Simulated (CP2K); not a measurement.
# LaH3 (Fm-3m) in CP2K: relaxation of cell and atoms with BLYP+D3(BJ)

Aim: the relaxation of cell and atoms of LaH3 with BLYP+D3(BJ).

Everything below comes from runs of CP2K 2026.2. Logs are shortened: lines on timing, memory, paths and dates and some standing lists are left out, and cuts for length are marked.

**1. Starting point**

The structure is cubic, space group Fm-3m (No. 225). The conventional cell has a = 5.573 Å, b = 5.573 Å, c = 5.573 Å, α = 90.00°, β = 90.00°, γ = 90.00°. La (site symmetry m-3m) is surrounded by 8 H at 2.41 Å. H (site symmetry -43m) has 4 La at 2.41 Å and 4 H at 2.41 Å as nearest neighbours. H (site symmetry m-3m) is surrounded by 8 H at 2.41 Å.

The cell comes from a database or a generator and needn't be the stable form of this composition.

**2. Relaxation of cell and atoms, BLYP+D3(BJ)**

lah3_vcrelax.inp

```
&GLOBAL
  PROJECT lah3_vcrelax
  RUN_TYPE CELL_OPT
  PRINT_LEVEL LOW
&END GLOBAL
&FORCE_EVAL
  METHOD QS
  STRESS_TENSOR ANALYTICAL
  &DFT
    BASIS_SET_FILE_NAME BASIS_MOLOPT_UCL
    BASIS_SET_FILE_NAME BASIS_MOLOPT_UZH
    POTENTIAL_FILE_NAME GTH_POTENTIALS
    &MGRID
      CUTOFF 550
      REL_CUTOFF 60
      NGRIDS 5
    &END MGRID
    &QS
      METHOD GPW
      EPS_DEFAULT 1.0E-10
      EXTRAPOLATION USE_PREV_P
    &END QS
    &KPOINTS
      SCHEME MONKHORST-PACK 6 6 6
      GAMMA_CENTERED T
    &END KPOINTS
    &SCF
      SCF_GUESS ATOMIC
      EPS_SCF 1.0E-6
      MAX_SCF 100
      ADDED_MOS 19
      CHOLESKY OFF
      EPS_EIGVAL 1.0E-7
      &DIAGONALIZATION ON
        ALGORITHM STANDARD
      &END DIAGONALIZATION
      &MIXING ON
        METHOD BROYDEN_MIXING
        ALPHA 0.4
        BETA 1.5
        NBUFFER 8
      &END MIXING
      &SMEAR ON
        METHOD FERMI_DIRAC
        ELECTRONIC_TEMPERATURE [K] 580.226
      &END SMEAR
    &END SCF
    &XC
      &XC_FUNCTIONAL
        &GGA_X_B88
        &END GGA_X_B88
        &GGA_C_LYP
        &END GGA_C_LYP
      &END XC_FUNCTIONAL
      &VDW_POTENTIAL
        POTENTIAL_TYPE PAIR_POTENTIAL
        &PAIR_POTENTIAL
          TYPE DFTD3(BJ)
          REFERENCE_FUNCTIONAL BLYP
          PARAMETER_FILE_NAME dftd3.dat
          R_CUTOFF 20
        &END PAIR_POTENTIAL
      &END VDW_POTENTIAL
    &END XC
    &PRINT
      &KPOINTS ON
      &END KPOINTS
      &MULLIKEN ON
        &EACH
          CELL_OPT 0
        &END EACH
        ADD_LAST NUMERIC
      &END MULLIKEN
      &MO ON
        ENERGIES T
        OCCUPATION_NUMBERS T
        &EACH
          QS_SCF 0
          CELL_OPT 0
        &END EACH
        ADD_LAST NUMERIC
      &END MO
    &END PRINT
  &END DFT
  &SUBSYS
    &CELL
      A 3.9406770295 0.0000000000 0.0000000000
      B 1.9703385147 3.4127264156 0.0000000000
      C 1.9703385147 1.1375754719 3.2175493211
      PERIODIC XYZ
    &END CELL
    &COORD
      SCALED
      La  0.0000000000 0.0000000000 0.0000000000
      H   0.2500000000 0.2500000000 0.2500000000
      H   0.7500000000 0.7500000000 0.7500000000
      H   0.5000000000 0.5000000000 0.5000000000
    &END COORD
    &KIND La
      BASIS_SET TZVP-MOLOPT-SR-GTH-q11
      POTENTIAL GTH-PBE-q11
    &END KIND
    &KIND H
      BASIS_SET TZVP-MOLOPT-PBE-GTH-q1
      POTENTIAL GTH-BLYP-q1
    &END KIND
    &PRINT
      &ATOMIC_COORDINATES ON
      &END ATOMIC_COORDINATES
      &CELL ON
      &END CELL
    &END PRINT
  &END SUBSYS
  &PRINT
    &FORCES ON
    &END FORCES
    &STRESS_TENSOR ON
    &END STRESS_TENSOR
  &END PRINT
&END FORCE_EVAL
&MOTION
  &CELL_OPT
    OPTIMIZER BFGS
    MAX_ITER 40
    MAX_FORCE [eV*angstrom^-1] 0.05
    RMS_FORCE [eV*angstrom^-1] 0.05
    MAX_DR 1.0E-2
    RMS_DR 1.0E-2
    EXTERNAL_PRESSURE [bar] 0.0
    PRESSURE_TOLERANCE [bar] 500
    KEEP_SPACE_GROUP T
  &END CELL_OPT
  &PRINT
    &TRAJECTORY ON
    &END TRAJECTORY
    &CELL ON
    &END CELL
    &FORCES ON
    &END FORCES
    &STRESS ON
    &END STRESS
    &RESTART OFF
    &END RESTART
    &RESTART_HISTORY OFF
    &END RESTART_HISTORY
  &END PRINT
&END MOTION
```

Potentials or basis: GTH_POTENTIALS La GTH-PBE-q11, H GTH-BLYP-q1; TZVP-MOLOPT-SR-GTH, TZVP-MOLOPT-PBE-GTH basis.

On the command line:

```
$ OMP_NUM_THREADS=1 cp2k.psmp -i lah3_vcrelax.inp -o lah3_vcrelax.out
```

lah3_vcrelax.out:

```text

 CP2K| version string:                                       CP2K version 2026.2
 CP2K| Input file name                                          lah3_vcrelax.inp

 GLOBAL| Force Environment number                                              1
 GLOBAL| Basis set file name                                    BASIS_MOLOPT_UCL
 GLOBAL| Potential file name                                      GTH_POTENTIALS
 GLOBAL| MM Potential file name                                     MM_POTENTIAL
 GLOBAL| Coordinate file name                                      __STD_INPUT__
 GLOBAL| Method name                                                        CP2K
 GLOBAL| Project name                                               lah3_vcrelax
 GLOBAL| Run type                                                       CELL_OPT
 GLOBAL| FFT library                                                       FFTW3
 GLOBAL| Diagonalization library                                       ScaLAPACK
[... 7 lines left out ...]
 GLOBAL| CPU model name                                                  UNKNOWN

 CELL| Volume [angstrom^3]:                                            43.271060
 CELL| Vector a [angstrom]:       3.941     0.000     0.000   |a| =     3.940677
 CELL| Vector b [angstrom]:       1.970     3.413     0.000   |b| =     3.940677
 CELL| Vector c [angstrom]:       1.970     1.138     3.218   |c| =     3.940677
 CELL| Angle (b,c), alpha [degree]:                                    60.000000
 CELL| Angle (a,c), beta  [degree]:                                    60.000000
 CELL| Angle (a,b), gamma [degree]:                                    60.000000
 CELL| Numerically orthorhombic:                                              NO
 CELL| Periodicity                                                           XYZ

 CELL_REF| Volume [angstrom^3]:                                        43.271060
 CELL_REF| Vector a [angstrom     3.941     0.000     0.000   |a| =     3.940677
 CELL_REF| Vector b [angstrom     1.970     3.413     0.000   |b| =     3.940677
 CELL_REF| Vector c [angstrom     1.970     1.138     3.218   |c| =     3.940677
 CELL_REF| Angle (b,c), alpha [degree]:                                60.000000
 CELL_REF| Angle (a,c), beta  [degree]:                                60.000000
 CELL_REF| Angle (a,b), gamma [degree]:                                60.000000
 CELL_REF| Numerically orthorhombic:                                          NO
 CELL_REF| Periodicity                                                       XYZ
[... 10 lines left out ...]

  Total number of            - Atomic kinds:                                   2
                             - Atoms:                                          4
                             - Shell sets:                                     4
                             - Shells:                                        23
                             - Primitive Cartesian functions:                 22
                             - Cartesian basis functions:                     59
                             - Spherical basis functions:                     53

  Maximum angular momentum of- Orbital basis functions:                        3
                             - Local part of the GTH pseudopotential:          2
                             - Non-local part of the GTH pseudopotential:      3

 MODULE QUICKSTEP: ATOMIC COORDINATES IN ANGSTROM

   Atom Kind Element         X             Y             Z       Z(eff)     Mass
      1    1 La   57      0.000000      0.000000      0.000000  11.0000 138.9055
      2    2 H     1      1.970339      1.137575      0.804387   1.0000   1.0079
      3    2 H     1      5.911016      3.412726      2.413162   1.0000   1.0079
      4    2 H     1      3.940677      2.275151      1.608775   1.0000   1.0079

 SCF PARAMETERS         Density guess:                                    ATOMIC
[... 9 lines left out ...]
                        --------------------------------------------------------
                        level_shift [a.u.]:                             0.000000
                        added MOs                                        19    0
                        --------------------------------------------------------
                        Mixing method:                            BROYDEN_MIXING
[... 11 lines left out ...]
 *******************************************************************************
 BRILLOUIN| K-point scheme                                        Monkhorst-Pack
 BRILLOUIN| K-Point grid                                             6    6    6
 BRILLOUIN| Gamma-centered k-point mesh                                     ON
 BRILLOUIN| K-point symmetry accuracy                               0.100000E-05
 BRILLOUIN| K-Point point group symmetrization                               OFF
[... 308 lines left out ...]
 OPT| Pressure tolerance [bar]                                    500.0000000000
 OPT| Pressure is converged                                                   NO
 OPT| **************************************************************************

 --------------------------
 OPTIMIZATION STEP:      2
 --------------------------
[... 100 lines left out ...]
 OPT| **************************************************************************
 OPT| Step number                                                              2
 OPT| Optimization method                                                   BFGS
 OPT| Total energy [hartree]                                      -33.4843105434
 OPT| Internal pressure [bar]                                     935.1277280173
 OPT| Effective energy change [hartree]                            -0.0002499495
 OPT| Predicted energy change [hartree]                            -0.0002788750
 OPT| Scaling factor                                                0.0000000000
 OPT| Step size                                                     0.0645751107
 OPT| Trust radius                                                  0.4724315332
 OPT| Decrease in energy                                                     YES
 OPT|
 OPT| Maximum step size                                             0.0645751107
 OPT| Convergence limit for maximum step size                       0.0100000000
 OPT| Maximum step size is converged                                          NO
 OPT|
 OPT| RMS step size                                                 0.0243316509
 OPT| Convergence limit for RMS step size                           0.0100000000
 OPT| RMS step size is converged                                              NO
 OPT|
 OPT| Maximum gradient                                              0.0001494907
 OPT| Convergence limit for maximum gradient                        0.0009723453
 OPT| Maximum gradient is converged                                          YES
 OPT|
 OPT| RMS gradient                                                  0.0000563279
 OPT| Convergence limit for RMS gradient                            0.0009723453
 OPT| RMS gradient is converged                                              YES
 OPT|
 OPT| Pressure deviation [bar]                                    935.1277280173
 OPT| Pressure tolerance [bar]                                    500.0000000000
 OPT| Pressure is converged                                                   NO
 OPT| **************************************************************************

 --------------------------
 OPTIMIZATION STEP:      3
 --------------------------
[... 100 lines left out ...]
 OPT| **************************************************************************
 OPT| Step number                                                              3
 OPT| Optimization method                                                   BFGS
 OPT| Total energy [hartree]                                      -33.4843126910
 OPT| Internal pressure [bar]                                     -36.9569965227
 OPT| Effective energy change [hartree]                            -0.0000021476
 OPT| Predicted energy change [hartree]                            -0.0000005225
 OPT| Scaling factor                                                0.0000000000
 OPT| Step size                                                     0.0027352329
 OPT| Trust radius                                                  0.4724315332
 OPT| Decrease in energy                                                     YES
 OPT|
 OPT| Maximum step size                                             0.0027352329
 OPT| Convergence limit for maximum step size                       0.0100000000
 OPT| Maximum step size is converged                                         YES
 OPT|
 OPT| RMS step size                                                 0.0010306252
 OPT| Convergence limit for RMS step size                           0.0100000000
 OPT| RMS step size is converged                                             YES
 OPT|
 OPT| Maximum gradient                                              0.0000059130
 OPT| Convergence limit for maximum gradient                        0.0009723453
 OPT| Maximum gradient is converged                                          YES
 OPT|
 OPT| RMS gradient                                                  0.0000022280
 OPT| Convergence limit for RMS gradient                            0.0009723453
 OPT| RMS gradient is converged                                              YES
 OPT|
 OPT| Pressure deviation [bar]                                    -36.9569965227
 OPT| Pressure tolerance [bar]                                    500.0000000000
 OPT| Pressure is converged                                                  YES
 OPT| **************************************************************************

 *******************************************************************************
 ***                    GEOMETRY OPTIMIZATION COMPLETED                      ***
 *******************************************************************************

 write_final_structure: Optimization converged, writing XYZ file gladly:
  lah3_vcrelax-FINAL-1_3.xyz

 write_final_structure: Optimization converged, writing CIF file gladly:
  lah3_vcrelax-FINAL-1_3.cif

 write_final_structure: Done!

                    Reevaluating energy at the minimum

 CELL| Volume [angstrom^3]:                                            42.092245
 CELL| Vector a [angstrom]:       3.912     0.000     0.000   |a| =     3.912417
 CELL| Vector b [angstrom]:       1.970     3.380     0.000   |b| =     3.912448
 CELL| Vector c [angstrom]:       1.970     1.138     3.183   |c| =     3.912464
 CELL| Angle (b,c), alpha [degree]:                                    59.681160
 CELL| Angle (a,c), beta  [degree]:                                    59.761254
 CELL| Angle (a,b), gamma [degree]:                                    59.761123
 CELL| Numerically orthorhombic:                                              NO
 CELL| Periodicity                                                           XYZ
[... 491 lines left out ...]
 MO|     25               1.195096              32.520219               0.000000
 MO|     26               1.199239              32.632962               0.000000
 MO| Sum:                                                              14.000000
 MO| E(Fermi):            0.359729 a.u.          9.788717 eV
 MO| Band gap:            0.133989 a.u.          3.646024 eV

 [... the levels of further k-points ...]

 !-----------------------------------------------------------------------------!
                     Mulliken Population Analysis

 #  Atom  Element  Kind  Atomic population                           Net charge
       1     La       1          9.344173                              1.655827
       2     H        2          1.605070                             -0.605070
       3     H        2          1.605073                             -0.605073
       4     H        2          1.445684                             -0.445684
 # Total charge                             14.000000                 -0.000000

 !-----------------------------------------------------------------------------!

 ENERGY| Total FORCE_EVAL ( QS ) energy [hartree]            -33.484312690980317
```

It took 7.8 min on 1 thread of Arm Neoverse V1, shared host; peak memory 0.48 GiB.

What came out:

```
Free energy                            : -911.1545 eV
Relaxed volume                         : 10.52 Å³/atom
Relaxed cell                           : a = 3.912 Å, b = 3.912 Å, c = 3.912 Å, α = 59.68°, β = 59.76°, γ = 59.76°
Space group after relaxing (to 0.05 Å) : Fm-3m (No. 225)
Energy gained by relaxing              : 1.9 meV/atom
Ionic steps                            : 5
Pressure after relaxing                : 0.0 GPa
Band gap on the k mesh                 : none (metal or under the smearing width)
Mulliken charges                       : La +1.66; H -0.61, -0.45 e
```

The path:
```
step  energy change (eV)  largest force (eV/Å)  volume (Å³)
   1              0.0000                0.0000        43.27
   2             -0.0009                0.0003        43.21
   3             -0.0077                0.0076        42.04
   4             -0.0077                0.0071        42.09
   5             -0.0077                0.0071        42.09
```

Final structure:
```xyz
4
Lattice="3.9124 0.0000 0.0000 1.9703 3.3801 0.0000 1.9703 1.1376 3.1829" Properties=species:S:1:pos:R:3 pbc="T T T"
La    0.0000    0.0000    0.0000
H     1.9633    1.1294    0.7957
H     5.8898    3.3882    2.3872
H     3.9265    2.2588    1.5915
```

Caveat: Mulliken charges move with the basis; the potentials were made for another functional, which shifts forces and pressure; the basis of atomic orbitals isn't converged, which shifts pressures, moduli and gaps; the run breaks the cell's symmetry a little; pairwise dispersion overbinds metals, which lowers pressure and volume. The run has no spin-orbit coupling, so splittings on La are missing.
